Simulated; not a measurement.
Does relaxation matter for the field gradients of AlPO4?

Start: a structure deposited in the COD, atoms as given.

Space group P3_121 (No. 152); a = 4.9270, c = 10.9180 Å, γ = 120.00°.

```csv
site,Wyckoff,site symmetry,x,y,z
Al,3a,.2.,0.4651,0.0000,0.3333
P,3b,.2.,0.4655,0.0000,0.8333
O7,6c,1,0.4146,0.2593,0.8824
O13,6c,1,0.4189,0.2933,0.3970
```

One atom of each set is listed.

Computed with an electronic-structure code: DFT, PBE, plane waves and PAW, scalar-relativistic, 420 eV cutoff, Γ-centred 5×5×2 k-points, Fermi–Dirac smearing 0.02 eV.

The largest force at the start is 0.88 eV/Å. Relaxing the ions at fixed cell moves them by 0.070 Å at most (atom 15, O) and 0.054 Å rms.

```json
{"site": "Al", "moved (Å)": "0.019", "first shell before": "4 O at 1.72–1.74 Å", "first shell after": "4 O at 1.75 Å", "V_zz before (10²¹ V/m²)": "1.19", "η before": "0.83"}
{"site": "P", "moved (Å)": "0.022", "first shell before": "4 O at 1.52 Å", "first shell after": "4 O at 1.54 Å", "V_zz before (10²¹ V/m²)": "-0.72", "η before": "0.62"}
{"site": "O7", "moved (Å)": "0.059", "first shell before": "1 P at 1.52 Å, 1 Al at 1.74 Å, angle 141°", "first shell after": "1 P at 1.54 Å, 1 Al at 1.75 Å, angle 138°", "V_zz before (10²¹ V/m²)": "10.04", "η before": "0.15"}
{"site": "O13", "moved (Å)": "0.070", "first shell before": "1 P at 1.52 Å, 1 Al at 1.72 Å, angle 143°", "first shell after": "1 P at 1.54 Å, 1 Al at 1.75 Å, angle 139°", "V_zz before (10²¹ V/m²)": "10.27", "η before": "0.14"}
```

Question: How do the gradients change?

Answer: 

```csv
site,V_zz after,η after,change of V_zz
Al,0.99,0.40,-0.20
P,0.42,0.94,–
O7,10.51,0.16,+0.47
O13,10.58,0.22,+0.31
```

The largest change of V_zz along a kept axis is on O7, from 10.04 to 10.51. The whole tensor moves most on O13, by 0.93 along its most changed direction. In per cent, |V_zz| changes by -17 on Al, +3 to +5 on O (all sites that start above 0.5, bar those whose gradient vanishes or changes sign or whose main axis turns by over 40°). Where |V_zz| stays above 0.1 and the axes keep their order, η moves most on Al, from 0.83 to 0.40. On P the largest principal value lies along another axis in the second run, so the two V_zz can't be compared directly.

Run times: of two timed runs behind this (inputs of 18 atoms), the shorter took 26 s of wall time and the longer 56 s, on one thread of Intel Xeon Platinum 8488C (Sapphire Rapids). Launch command: `dft run input.yaml --threads 1 --pin off --max-ram 2560MiB --backend cpu --events-out ev --progress --plain --runs-dir out`. The hosts were shared with other jobs. The program was a development build.
